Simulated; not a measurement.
## How the vibrations of ZrN change with volume

These are results of an electronic-structure code, DFT LDA, scalar-relativistic, plane waves, PAW, not measurements. Settings: 420 eV plane-wave cutoff, Γ-centred 16×16×16 mesh, Fermi-Dirac smearing of 0.15 eV. No spin polarisation. Phonons by linear response, acoustic sum rule imposed.

The cell, relaxed at this level:
```xyz
2
Lattice="0.0000 2.2627 2.2627 2.2627 0.0000 2.2627 2.2627 2.2627 0.0000" Properties=species:S:1:pos:R:3 pbc="T T T"
Zr    0.0000    0.0000    0.0000
N     2.2627    2.2627    2.2627
```

In a metal, frequencies depend on the k mesh and the smearing, soft modes most.

Cells at 0.98 and 1.02 times the equilibrium volume were relaxed in shape and atoms as far as symmetry leaves them free; γ = −d ln ν / d ln V, modes matched by rank.

Question: Give the optical frequencies at Γ (cm⁻¹) at the three volumes and the mode Grüneisen parameters.

Answer:
```csv
0.98 V,V,1.02 V,γ,degeneracy
532,511,492,1.94,3
```

Question: What pressures hold the two strained cells, and what bulk modulus follows?

Answer: 5.97 GPa at 0.98 V and -5.37 GPa at 1.02 V, so B = −dP/d ln V ≈ 283 GPa.

Run times: 6 of the runs behind this took 3 to 34 s of wall time each (median 17 s), on one thread of AMD EPYC 9R45 (Zen 5) or Intel Xeon Platinum 8259CL (Skylake/Cascade Lake). The hosts were shared, and the program was a development build.
